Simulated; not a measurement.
Sr2RhH5 (I4mm) from a database structure, relaxed with r2SCAN. It is tetragonal, I4mm (No. 107); a = 5.331 Å, c = 7.748 Å in the conventional setting, 13.76 Å³ an atom. Sr has 10 H at 2.67–2.74 Å; H has 1 Rh at 1.67 Å and 4 Sr at 2.68–2.74 Å; H has 1 Rh at 1.80 Å and 4 Sr at 2.67 Å; Rh has 5 H at 1.67–1.80 Å.

```
CELL_PARAMETERS angstrom
-2.66558 2.66558 3.87399
2.66558 -2.66558 3.87399
2.66558 2.66558 -3.87399
ATOMIC_POSITIONS crystal
Sr 0.74942 0.24942 0.50000
Sr 0.24942 0.74942 0.50000
H 0.77255 0.21583 0.00000
H 0.21583 0.21583 0.44328
H 0.77255 0.77255 0.55672
H 0.21583 0.77255 0.00000
H 0.23985 0.23985 0.00000
Rh 0.00754 0.00754 0.00000
```

3 runs of a PAW code on this cell differ in the functional (and in the settings that go with it). Levels are in eV from each run's valence top; v1 is the last filled band, c1 the first empty one.

Run A, mean stress +1.0 GPa (compression positive):
```
point     v5     v3     v1    c1    c2    c3
    Γ  -3.78  -1.98  -0.58  1.91  2.23  3.44
    X  -3.21  -2.33  -0.02  0.73  2.15  2.43
    P  -3.91  -2.11  -0.21  0.95  2.56  2.56
    N  -3.10  -2.15  -0.30  1.91  2.46  2.78
```

Run B, mean stress -0.1 GPa (compression positive):
```
point     v5     v3     v1    c1    c2    c3
    Γ  -4.23  -2.64  -0.68  2.86  3.02  4.16
    X  -3.68  -2.93   0.00  1.29  2.96  3.13
    P  -4.39  -2.75  -0.19  1.57  3.35  3.35
    N  -3.52  -2.81  -0.42  2.80  3.18  3.51
```

Run C, mean stress 0.0 GPa (compression positive):
```
point     v5     v3     v1    c1    c2    c3
    Γ  -4.29  -2.70  -0.72  3.58  3.73  4.84
    X  -3.72  -2.99   0.00  1.95  3.67  3.83
    P  -4.45  -2.81  -0.19  2.25  4.06  4.06
    N  -3.56  -2.87  -0.45  3.52  3.88  4.21
```

**Question.** Match the runs to PBE, HSE06, PBE0.

**Answer.** A is PBE, B is HSE06, C is PBE0. In order of the gap: PBE 0.60, HSE06 1.12, PBE0 1.79 eV.

No spin polarisation and no zero-point or thermal motion.

The runs are scalar-relativistic, without spin-orbit coupling.

The program warns that its thresholds are loose for a hybrid's stress.

The meshes of the hybrids are coarse, so their gaps aren't converged to the digits shown.

Wall times with 8 atoms in the input: PBE band structure, 2.7 s; PBE relaxation, 3.1 s; r2SCAN relaxation, 7.8 s; HSE06 single point, 27 s; PBE0 single point, 28 s. They ran on 4 threads of AMD EPYC 9R45 (Zen 5). Launch command: `dft run input.yaml --threads 4 --pin off --max-ram 5529MiB --backend cpu --events-out ev --progress --plain --runs-dir out`. The times give a sense of scale, and aren't a controlled comparison. The hosts were shared, so the times are rough. The program was a development build.
